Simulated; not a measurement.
Crystal: GaSe.

```
Se Ga
1.0
     1.88709    1.08951    8.70470
    -1.88709    1.08951    8.70470
     0.00000   -2.17902    8.70470
Se Ga
2 2
Direct
  0.57597 0.57597 0.57597
  0.75767 0.75767 0.75767
  0.95354 0.95354 0.95354
  0.04681 0.04681 0.04681
```

Measurements of this composition are mostly on another form, of space group No. 187.

| Property | Result |
| --- | --- |
| Program | unnamed code |
| Task | relaxation of cell and atoms |
| Functional | PBEsol |
| Potentials or basis | built-in PAW |
| Cutoff | 420 eV (not typed: the program's choice for these potentials) |
| k mesh | 8 × 8 × 8 |
| Occupations | fermi-dirac, width 0.05 eV |
| Spin | no spin polarisation |

At the start: volume 26.85 Å³/atom.

**Question.** How do energy, volume and symmetry change on relaxing?

**Answer.** It ends after 9 steps and the volume is 24.83 Å³/atom (-7.5 %); space group R3m (No. 160, to 0.05 Å).

Step by step:
```
step  energy change (eV)  largest force (eV/Å)  volume (Å³)
   1              0.0000                0.0520       107.38
   2             -0.0053                0.1027       104.14
   3             -0.0084                0.0087       104.07
   4             -0.0111                0.0388       102.79
   5             -0.0135                0.0905        98.02
   6             -0.0147                0.0364       100.47
   7             -0.0154                0.0032        99.63
   8             -0.0155                0.0011        99.30
   9             -0.0143                0.0009        99.30
```

Final structure:
```
CELL_PARAMETERS angstrom
1.87374 1.08181 8.16484
-1.87374 1.08181 8.16484
0.00000 -2.16361 8.16484
ATOMIC_POSITIONS crystal
Se 0.56935 0.56935 0.56935
Se 0.76430 0.76430 0.76430
Ga 0.95052 0.95052 0.95052
Ga 0.04982 0.04982 0.04982
```

Caveat: the plane-wave basis is chosen anew once the cell has moved, so the energies of steps on either side of that aren't comparable; the PAW data sets come from PBE, with cores solved anew for the run's functional, which leaves a small shift of forces and pressure.

Cost: a run of the PBEsol cell relaxation behind this (4 atoms in its input) took 2.1 min of wall time on one thread of Intel Xeon at 2.3 GHz, with a peak memory of 0.51 GiB. Launch command: `dft run input.yaml --threads 1 --pin off --max-ram 3584MiB --backend cpu --events-out ev --progress --plain --runs-dir out`. The host was shared, so the time is rough. The program was a development build.
